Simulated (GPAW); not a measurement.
# Cd (R-3m) in GPAW: a series of runs

Aim: see how the results for Cd move with the level of theory and the settings. Levels: TASK, BLYP, LDA. Tasks: single point, relaxation of cell and atoms, electrostatic potential.

All numbers are computed with GPAW 26.7.0; they aren't measurements. Logs are shortened: lines on timing, memory, paths and dates and some standing lists are left out, and cuts for length are marked. The log counts tension as positive stress, the text compression.

## Step 1: Starting point

It takes space group R-3m (No. 166, trigonal). Conventional cell: a = 3.216 Å, b = 3.216 Å, c = 7.348 Å, α = 90.00°, β = 90.00°, γ = 120.00°. Around Cd (site symmetry -3m) lie 12 Cd at 3.07 to 3.22 Å.

This isn't the form of Cd at room conditions, which is hcp.

## Step 2: Single point, TASK, collinear spin, ferromagnetic start

Cd.cif

```cif
data_Cd
_cell_length_a 3.07354613
_cell_length_b 3.07354613
_cell_length_c 3.07354613
_cell_angle_alpha 63.09209850
_cell_angle_beta 63.09209850
_cell_angle_gamma 63.09209850
_space_group_name_H-M_alt 'P1'
_space_group_name_Hall 'P 1'
_space_group_IT_number 1
loop_
_space_group_symop_operation_xyz
'x,y,z'
loop_
_atom_site_label
_atom_site_type_symbol
_atom_site_symmetry_multiplicity
_atom_site_Wyckoff_symbol
_atom_site_fract_x
_atom_site_fract_y
_atom_site_fract_z
_atom_site_occupancy
Cd1 Cd 1 a 0.0000000000 0.0000000000 0.0000000000 1
```

Potentials or basis: GPAW PAW data sets (gpaw-data 1.2.1), pw.

On the command line:

```
OMP_NUM_THREADS=1 gpaw run Cd.cif -p 'mode=PW(600),xc=MGGA_X_TASK+LDA_C_PW,kpts={size:(10,10,10),gamma:True},occupations={name:improved-tetrahedron-method},nbands=13,convergence={density:1e-05,energy:1e-05},symmetry={point_group:False},maxiter=60,legacy_gpaw=True,txt=gpaw.txt' --properties efsMm -w gs.gpw --modify 'atoms.set_initial_magnetic_moments([0.5])'
```

What it wrote:

```text
___ ___ ___ _ _ _
 |   |   |_  | | | |
 | | | | | . | | | |
 |__ |  _|___|_____|  26.7.0
 |___|_|

Input parameters:
  convergence: {density: 1e-05,
                energy: 1e-05}
  kpts: {gamma: True,
         size: [10, 10, 10]}
  maxiter: 60
  mode: {ecut: 600.0,
         name: pw}
  nbands: 13
  occupations: {name: improved-tetrahedron-method}
  symmetry: {point_group: False}
  xc: MGGA_X_TASK+LDA_C_PW

System changes: positions, numbers, cell, pbc, initial_charges, initial_magmoms

Initialize ...

species:
  Cd:
    name:    Cadmium
    Z:       48.0
    valence: 12
    core:    36
    charge:  0.0  # [|e|]
    compensation charges:
      type: gauss
      rc: 0.38  # [Å]
      lmax: 2
    cutoffs:
      filter: 2.12  # [Å]
      core: 2.62  # [Å]
    projectors
    | kind |    occ | energy [eV] | rcut [Å] |
    |------|--------|-------------|----------|
    |   5s |  2.000 |      -5.655 |    1.191 |
    |   5p |  0.000 |      -1.186 |    1.228 |
    |   4d | 10.000 |     -11.739 |    1.164 |
    |    s |        |      21.556 |    1.191 |
    |    p |        |      26.026 |    1.228 |
    |    d |        |      15.473 |    1.164 |

    Using partial waves for Cd as LCAO basis

Reference energy: -152173.118336  # eV

Spin-polarized calculation.
Initial magnetic moment: 0.500000

Convergence criteria:
 Maximum [total energy] change in last 3 cyles: 1e-05 eV / valence electron
 Maximum integral of absolute [dens]ity change: 1e-05 electrons / valence electron
 Maximum integral of absolute [eigenst]ate change: 4e-08 eV^2 / valence electron
 Maximum number of scf [iter]ations: 60
 (Square brackets indicate name in SCF output, whereas a 'c' in
 the SCF output indicates the quantity has converged.)

Symmetries present (total): 1

  ( 1  0  0)
  ( 0  1  0)
  ( 0  0  1)

1000 k-points: 10 x 10 x 10 Monkhorst-Pack grid + [1/20,1/20,1/20]
504 k-points in the irreducible part of the Brillouin zone
       k-points in crystal coordinates                weights
   0:     0.00000000    0.00000000    0.00000000          1/1000
   1:     0.00000000    0.00000000    0.10000000          2/1000
   2:     0.00000000    0.00000000    0.20000000          2/1000
   3:     0.00000000    0.00000000    0.30000000          2/1000
   4:     0.00000000    0.00000000    0.40000000          2/1000
   5:     0.00000000    0.00000000    0.50000000          1/1000
   6:     0.00000000    0.10000000   -0.40000000          2/1000
   7:     0.00000000    0.10000000   -0.30000000          2/1000
   8:     0.00000000    0.10000000   -0.20000000          2/1000
   9:     0.00000000    0.10000000   -0.10000000          2/1000
          ...
 503:     0.50000000    0.50000000    0.50000000          1/1000

Wave functions: Plane wave expansion
  Cutoff energy: 600.000 eV
  Number of coefficients (min, max): 714, 750
  Pulay-stress correction: 0.000000 eV/Ang^3 (de/decut=0.000000)
  Using FFTW library
  ScaLapack parameters: grid=1x1, blocksize=None
  Wavefunction extrapolation:
    Improved wavefunction reuse through dual PAW basis

[... 1 lines left out ...]

Eigensolver
   Davidson(niter=2)

Densities:
  Coarse grid: 18*18*18 grid
  Fine grid: 36*36*36 grid
  Total Charge: 0.000000

Density mixing:
  Method: fullspin
  Backend: msr1
  Linear mixing parameter: 0.05
  old densities: 10
  Width of damping distribution: 1.1
  Damping of long wavelength oscillations: 20

Hamiltonian:
  XC and Coulomb potentials evaluated on a 36*36*36 grid
  Using the MGGA_X_TASK+LDA_C_PW Exchange-Correlation functional
  External potential:
    NoExternalPotential

XC parameters: MGGA_X_TASK+LDA_C_PW with 2 nearest neighbor stencil

Number of atoms: 1
Number of atomic orbitals: 9
Number of bands in calculation: 13
Number of valence electrons: 12
Bands to converge: occupied

... initialized

Initializing position-dependent things.

Density initialized from atomic densities
Creating initial wave functions:
  9 bands from LCAO basis set
  4 bands from random numbers

       Cd

Atomic positions and initial magnetic moments

Positions:
   0 Cd     0.000000    0.000000    0.000000    ( 0.0000,  0.0000,  0.5000)

Unit cell:
           periodic     x           y           z      points  spacing
  1. axis:    yes    3.073546    0.000000    0.000000    18     0.1447
  2. axis:    yes    1.390957    2.740789    0.000000    18     0.1447
  3. axis:    yes    1.390957    0.853918    2.604371    18     0.1447

  Lengths:   3.073546   3.073546   3.073546
  Angles:   63.092098  63.092099  63.092098

Effective grid spacing dv^(1/3) = 0.1555

iter:   1    15.226658                   +0.4613
iter:   2    22.658245   -0.63  -1.43    +0.4421
iter:   3    22.599114   -2.06  -1.53    +0.3837
iter:   4    22.469327   -2.35  -1.59    +0.2339
iter:   5    22.430609   -2.75  -1.77    +0.1198
iter:   6    22.473376   -2.75  -1.88    +0.0597
iter:   7    22.472859   -3.83  -2.19    +0.0429
iter:   8    22.471963   -3.62  -2.26    +0.0423
iter:   9    22.473215   -4.51  -2.38    +0.0303
iter:  10    22.475379   -4.29  -2.46    +0.0131
iter:  11    22.475771   -4.18  -2.83    -0.0024
iter:  12    22.475731   -5.36  -3.78    -0.0011
iter:  13    22.475717c  -5.29  -4.00    +0.0003
iter:  14    22.475721c  -6.51  -4.31    -0.0002
iter:  15    22.475720c  -7.60c -4.66    -0.0001
iter:  16    22.475721c  -7.94c -4.91    -0.0000
iter:  17    22.475720c  -8.98c -5.50c   -0.0000

Converged after 17 iterations.

Dipole moment: (-0.000000, -0.000000, 0.000000) |e|*Ang

Total magnetic moment: (0.000000, 0.000000, -0.000009)
Local magnetic moments:
   0 Cd ( 0.000000,  0.000000, -0.000001)

Energy contributions relative to reference atoms: (reference = -152173.118336)

Kinetic:        +31.829182
Potential:      -28.691232
External:        +0.000000
XC:             +18.992713
Entropy (-ST):   +0.000000
Local:           +0.345057
SIC:             +0.000000
--------------------------
Free energy:    +22.475720
Extrapolated:   +22.475720

Spin contamination: 0.000014 electrons
Showing only first 2 kpts
                      Up                     Down
 Kpt  Band  Eigenvalues  Occupancy  Eigenvalues  Occupancy
  0     4     -1.93364    1.00000     -1.93364    1.00000
  0     5     -1.93364    1.00000     -1.93364    1.00000
  0     6     21.89232    0.00000     21.89223    0.00000
  0     7     23.13703    0.00000     23.13703    0.00000

  1     4     -1.94019    1.00000     -1.94019    1.00000
  1     5     -1.89411    1.00000     -1.89409    1.00000
  1     6     20.02845    0.00000     20.02843    0.00000
  1     7     22.29752    0.00000     22.29747    0.00000

Fermi level: 7.51449

No gap
No difference between direct/indirect transitions

Forces in eV/Ang:
  0 Cd   -0.00000   -0.00000    0.00000

Stress tensor:
    -0.009901     0.003769     0.002731
     0.003769    -0.013727     0.001676
     0.002731     0.001676    -0.014827
Writing to gs.gpw (mode='')
```

Wall time 15 min (1 thread of Arm Neoverse V1, shared host); peak memory 0.46 GiB.

What came out:

* Free energy: 22.4757 eV
* Pressure: 2.1 GPa
* Band gap on the k mesh: none (metal or under the smearing width)
* Net moment: 0.00 μB per cell

Levels at points of the mesh, in eV from the Fermi level:
Spin up:
```tsv
k point	band 2	band 3	band 4	band 5	band 6	band 7	band 8	band 9
(0.00, 0.00, 0.00)	-10.06	-9.88	-9.67	-9.45	-9.45	14.38	15.62	15.62
(0.00, 0.00, 0.50)	-10.10	-9.80	-9.17	-9.00	-2.67	-1.71	13.73	13.89
(0.00, 0.50, 0.00)	-10.10	-9.80	-9.17	-9.00	-2.67	-1.71	13.73	13.89
(0.00, 0.50, 0.50)	-10.59	-9.13	-8.96	-8.91	-0.91	1.69	6.75	8.46
(0.50, 0.00, 0.00)	-10.10	-9.80	-9.17	-9.00	-2.67	-1.71	13.73	13.89
(0.50, 0.00, 0.50)	-10.59	-9.13	-8.96	-8.91	-0.91	1.69	6.75	8.46
(0.50, 0.50, 0.00)	-10.59	-9.13	-8.96	-8.91	-0.91	1.69	6.75	8.46
(0.50, 0.50, 0.50)	-9.99	-9.99	-8.99	-8.99	-2.19	-0.34	12.75	12.75
```
Spin down:
```tsv
k point	band 2	band 3	band 4	band 5	band 6	band 7	band 8	band 9
(0.00, 0.00, 0.00)	-10.06	-9.88	-9.67	-9.45	-9.45	14.38	15.62	15.62
(0.00, 0.00, 0.50)	-10.10	-9.80	-9.17	-9.00	-2.67	-1.71	13.73	13.89
(0.00, 0.50, 0.00)	-10.10	-9.80	-9.17	-9.00	-2.67	-1.71	13.73	13.89
(0.00, 0.50, 0.50)	-10.59	-9.13	-8.96	-8.91	-0.91	1.69	6.75	8.46
(0.50, 0.00, 0.00)	-10.10	-9.80	-9.17	-9.00	-2.67	-1.71	13.73	13.89
(0.50, 0.00, 0.50)	-10.59	-9.13	-8.96	-8.91	-0.91	1.69	6.75	8.46
(0.50, 0.50, 0.00)	-10.59	-9.13	-8.96	-8.91	-0.91	1.69	6.75	8.46
(0.50, 0.50, 0.50)	-9.99	-9.99	-8.99	-8.99	-2.20	-0.34	12.75	12.75
```

Caveat: the PAW data sets were made with another functional, which shifts forces and pressure a little.

## Step 3: Relaxation of cell and atoms, BLYP (volume scaled by 0.88)

run.py

```python
from ase.filters import FrechetCellFilter
from ase.io import read, write
from ase.optimize import BFGS
from ase.units import Bohr
from gpaw import GPAW, PW, setup_paths
from gpaw.elf import elf_from_dft_calculation

setup_paths.insert(0, '.')

atoms = read('Cd.xyz')

calc = GPAW(mode=PW(600),
            xc='BLYP',
            kpts={'size': (10, 10, 10), 'gamma': True},
            occupations={'name': 'fermi-dirac', 'width': 0.05},
            nbands=13,
            symmetry={'time_reversal': False},
            random=True,
            maxiter=80,
            txt='gpaw.txt')
atoms.calc = calc
opt = BFGS(FrechetCellFilter(atoms), trajectory='relax.traj', logfile='-')
done = opt.run(fmax=0.05, steps=100)
calc.write('gs.gpw')
write('result.traj', atoms)
print('Converged:', done)
print('Cell:', atoms.cell.cellpar().round(4))
print('Volume:', round(atoms.get_volume(), 4))
print(atoms.get_scaled_positions().round(5))

# fields on the real-space grid
write('density.cube', atoms, data=calc.get_pseudo_density() * Bohr**3)
write('potential.cube', atoms, data=calc.get_electrostatic_potential())
write('elf.cube', atoms, data=elf_from_dft_calculation(calc).data)
```

Cd.xyz

```xyz
1
Lattice="1.5409485614 0.8896670668 2.3471128664 -1.5409485614 0.8896670668 2.3471128664 0.0000000000 -1.7793341335 2.3471128664" Properties=species:S:1:pos:R:3 pbc="T T T"
Cd     0.0000000000      0.0000000000      0.0000000000
```

Potentials or basis: PAW data sets generated in the run's folder for this functional, pw.

On the command line:

```
gpaw-setup -f BLYP Cd
OMP_NUM_THREADS=1 python run.py
```

Wall time 5 min (1 thread of Arm Neoverse V1, shared host); peak memory 0.28 GiB.

Results (log left out):

| Item | Value |
| --- | --- |
| Free energy | -0.2773 eV |
| Relaxed volume | 26.66 Å³/atom |
| Relaxed cell | a = 3.159 Å, b = 3.159 Å, c = 3.159 Å, α = 69.36°, β = 69.36°, γ = 69.36° |
| Space group after relaxing (to 0.05 Å) | R-3m (No. 166) |
| Energy gained by relaxing | 260.4 meV/atom |
| Ionic steps | 16 |
| Pressure after relaxing | 0.0 GPa |
| Band gap on the k mesh | none (metal or under the smearing width) |

Stress tensor (GPa, compression positive):
```
 0.03  0.00  0.00
 0.00  0.03  0.00
 0.00  0.00 -0.05
```

The path:
```
step  energy change (eV)  largest force (eV/Å)  pressure (GPa)  volume (Å³)
   1              0.0000                0.0000           17.23        19.31
   2             -0.1450                0.0000            9.17        21.10
   3             -0.2369                0.0000            2.36        23.89
   4             -0.2490                0.0000            0.81        25.13
   5             -0.2512                0.0000            0.17        25.87
   6             -0.2514                0.0000           -0.01        26.09
   7             -0.2516                0.0000           -0.07        26.18
   8             -0.2513                0.0000           -0.72        27.26
   9             -0.2528                0.0000           -0.27        26.54
  10             -0.2530                0.0000           -0.22        26.49
  11             -0.2535                0.0000           -0.07        26.28
  12             -0.1617                0.0000            7.54        23.12
  13             -0.2433                0.0000           -1.42        28.81
  14             -0.2598                0.0000           -0.49        27.17
  15             -0.2596                0.0000            0.45        26.24
  16             -0.2604                0.0000            0.01        26.66
```

Final structure:
```
Cd
1.0
     1.79768    1.03789    2.38163
    -1.79768    1.03789    2.38163
     0.00000   -2.07578    2.38163
Cd
1
Direct
  0.00000 0.00000 0.00000
```

Levels at points of the mesh, in eV from the Fermi level:
| k point | band 2 | band 3 | band 4 | band 5 | band 6 | band 7 | band 8 | band 9 |
| --- | --- | --- | --- | --- | --- | --- | --- | --- |
| (0.00, 0.00, 0.00) | -8.96 | -8.44 | -8.33 | -8.33 | -7.36 | 11.03 | 11.03 | 11.54 |
| (0.50, 0.00, 0.00) | -8.97 | -8.42 | -8.33 | -8.11 | -2.24 | -1.65 | 10.81 | 11.17 |
| (0.50, 0.50, 0.00) | -9.03 | -8.27 | -8.15 | -7.97 | -0.15 | 0.78 | 4.27 | 8.30 |
| (0.50, 0.50, 0.50) | -8.77 | -8.77 | -8.01 | -8.01 | -0.35 | 0.84 | 8.12 | 8.12 |

Caveat: the real-space grid changes only in steps as the cell moves.

## Step 4: Electrostatic potential, LDA (volume scaled by 1.15)

run.py

```python
from ase.dft.bandgap import bandgap
from ase.io import write
from ase.spacegroup import crystal
from ase.units import Bohr
from gpaw import GPAW

# Cd 3a
atoms = crystal(['Cd'],
                basis=[[0.0, 0.0, 0.0]],
                spacegroup=166, setting=1,  # R-3m
                cellpar=[3.36943069, 3.36943069, 7.6982785, 90.0, 90.0, 120.0],
                primitive_cell=True)

calc = GPAW(mode='lcao',
            h=0.18,
            basis='sz(dzp)',
            xc='LDA',
            kpts={'size': (10, 10, 10), 'gamma': True},
            occupations={'name': 'fermi-dirac', 'width': 0.05},
            convergence={'density': 1e-05, 'energy': 1e-05},
            maxiter=150,
            txt='gpaw.txt')
atoms.calc = calc
energy = atoms.get_potential_energy()
forces = atoms.get_forces()
calc.write('gs.gpw')
write('result.traj', atoms)
print(f'Energy: {energy:.6f} eV')
print('Forces (eV/A):')
print(forces.round(4))
print('Fermi level:', round(calc.get_fermi_level(), 4), 'eV')
print(f'Gap: {bandgap(calc)[0]:.4f} eV, direct: {bandgap(calc, direct=True)[0]:.4f} eV')

# fields on the real-space grid
write('density.cube', atoms, data=calc.get_pseudo_density() * Bohr**3)
write('potential.cube', atoms, data=calc.get_electrostatic_potential())
```

Potentials or basis: the program's PAW data sets (release 1.2.1) made for this functional, lcao:sz(dzp).

On the command line:

```
OMP_NUM_THREADS=1 python run.py
```

It took 2.7 min on 1 thread of Arm Neoverse V1, shared host; peak memory 0.15 GiB.

The run converged, but some of its settings lie outside the range that counts as converged, so its numbers aren't taken as properties of the crystal.

Results:

```yaml
Free_energy: -0.8200 eV
Band_gap_on_the_k_mesh: none (metal or under the smearing width)
```

Caveat: the real-space grid adds noise to forces; the basis of atomic orbitals isn't converged, which shifts pressures, moduli and gaps.

## Step 5: For comparison

An earlier run on the cell as given: functional PBE; potentials or basis GPAW PAW data sets (gpaw-data 1.2.1); cutoff 600 eV; basis pw; k mesh 10 × 10 × 10; occupations fermi-dirac, width 0.05 eV; no spin polarisation.

- Pressure: 1.6 GPa
- Band gap on the k mesh: none (metal or under the smearing width)

## Step 6: Overview

```csv
task,level,potentials or basis,spin,cell,smearing,older calculator (legacy_gpaw),symmetry,maxiter,convergence,random start of the orbitals,other keys,gap on the mesh (eV),pressure (GPa)
single point,TASK,"GPAW PAW data sets (gpaw-data 1.2.1), pw","collinear, ferromagnetic start",as given,improved-tetrahedron-method,yes,point_group=False,60,-,-,"several, not listed",none,2.1
relaxation of cell and atoms,BLYP,"PAW data sets generated in the run's folder for this functional, pw",off,relaxed from: volume scaled by 0.88,fermi-dirac 0.05 eV,-,time_reversal=False,80,default,yes,"several, not listed",none,0.0
single point,PBE,"GPAW PAW data sets (gpaw-data 1.2.1), pw",off,as given,fermi-dirac 0.05 eV,-,-,150,-,-,-,none,1.6
```

Alike in all rows: k mesh 10 × 10 × 10; cutoff (eV) 600.

Caveats: the PAW data sets were made with another functional, which shifts forces and pressure a little (some runs); the real-space grid changes only in steps as the cell moves (some runs).

Absolute energies hang on the potentials; compare differences alone.
